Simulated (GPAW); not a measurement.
Wanted: an ASE script for a GPAW 26.7.0 run.

```
Task                : Fermi surface
Functional          : RPBE
Dispersion          : D3
Potentials or basis : the program's PAW data sets (release 1.2.1) made for this functional
Cutoff              : 680 eV
Basis               : pw
k mesh              : 5 × 5 × 5
Occupations         : fermi-dirac, width 0.01 eV
Spin                : no spin polarisation
Maxiter             : 150
Fermi k mesh        : 8 × 8 × 8
```

Crystal: TaC.

```
CELL_PARAMETERS angstrom
0.00000 2.22300 2.22300
2.22300 0.00000 2.22300
2.22300 2.22300 0.00000
ATOMIC_POSITIONS crystal
Ta 0.00000 0.00000 0.00000
C 0.50000 0.50000 0.50000
```

These files were run (other wordings do the same):

run.py

```python
import json
import numpy as np
from ase.calculators.mixing import SumCalculator
from ase.dft.bandgap import bandgap
from ase.io import write
from ase.spacegroup import crystal
from ase.units import GPa
from dftd3.ase import DFTD3
from gpaw import GPAW, PW

# Ta 4a
# C 4b
atoms = crystal(['Ta', 'C'],
                basis=[[0.0, 0.0, 0.0],
                       [0.5, 0.0, 0.0]],
                spacegroup=225, setting=1,  # Fm-3m
                cellpar=[4.446, 4.446, 4.446, 90.0, 90.0, 90.0],
                primitive_cell=True)

calc = GPAW(mode=PW(680),
            xc='RPBE',
            kpts={'size': (5, 5, 5), 'gamma': True},
            occupations={'name': 'fermi-dirac', 'width': 0.01},
            nbands=19,
            convergence={'density': 1e-05, 'energy': 1e-05},
            maxiter=150,
            txt='gpaw.txt')
atoms.calc = SumCalculator([calc, DFTD3(method='rpbe', damping='d3zero')])
energy = atoms.get_potential_energy()
forces = atoms.get_forces()
stress = atoms.get_stress()
calc.write('gs.gpw')
write('result.traj', atoms)
print(f'Energy: {energy:.6f} eV')
print('Forces (eV/A):')
print(forces.round(4))
print('Stress (GPa):', (stress / GPa).round(3))
print('Fermi level:', round(calc.get_fermi_level(), 4), 'eV')
print(f'Gap: {bandgap(calc)[0]:.4f} eV, direct: {bandgap(calc, direct=True)[0]:.4f} eV')

size = (8, 8, 8)
dense = calc.fixed_density(kpts={'size': size, 'gamma': True}, update_fermi_level=True,
                           convergence={'bands': 'CBM+2.0', 'eigenstates': 1e-7}, txt='dense.txt')
ef = dense.get_fermi_level()
index = np.round(dense.get_bz_k_points() * size).astype(int) % size
recip = 2 * np.pi * atoms.cell.reciprocal()
sheets = []
for s, e_kn in enumerate(dense.eigenvalues()):
    for n in range(e_kn.shape[1] - 2):
        if e_kn[:, n].min() < ef < e_kn[:, n].max():
            e = np.empty(size)
            e[tuple(index.T)] = e_kn[dense.get_bz_to_ibz_map(), n] - ef
            de = np.array([(np.roll(e, -1, c) - np.roll(e, 1, c)) * size[c] / 2 for c in range(3)])
            v = np.linalg.norm(np.einsum('vc,cxyz->vxyz', np.linalg.inv(recip), de), axis=0)
            w = np.exp(-(e / 0.1)**2) / (0.1 * np.pi**0.5)
            sheets.append({'spin': s, 'band': n, 'filled': (e < 0).mean(), 'dos': w.mean(), 'bottom': e.min(), 'top': e.max(),
                           'velocity': (w * v).sum() / w.sum() * 1.519267e5, 'slice': e[:, :, 0].round(3).tolist()})
            print(f'spin {s} band {n}: filled share {sheets[-1]["filled"]:.3f}, from {e.min():.3f} to {e.max():.3f} eV,',
                  f'{w.mean():.3f} states/eV, mean velocity {sheets[-1]["velocity"]:.3e} m/s')
print('Fermi level on the dense mesh:', round(ef, 4), 'eV,', len(sheets), 'sheets')
json.dump({'ef': ef, 'sheets': sheets}, open('fermi.json', 'w'))
```

Potentials or basis: the program's PAW data sets (release 1.2.1) made for this functional, pw.

Run with:

```console
$ OMP_NUM_THREADS=1 python run.py
```

Results of the run:

| Item | Value |
| --- | --- |
| Pressure | 3.2 GPa |
| Band gap on the k mesh | none (metal or under the smearing width) |
| Dispersion energy per atom | -0.491 eV |

Caveat: the k mesh is coarse (spacing up to 0.49 Å⁻¹), so the values aren't converged; the cutoff is short for stress and forces, so pressures can be off by a GPa or more; pairwise dispersion overbinds metals, which lowers pressure and volume.

Run time: 9.2 s on 1 thread of AMD EPYC 7B13 (Zen 3) (shared host), peak memory 0.18 GiB.
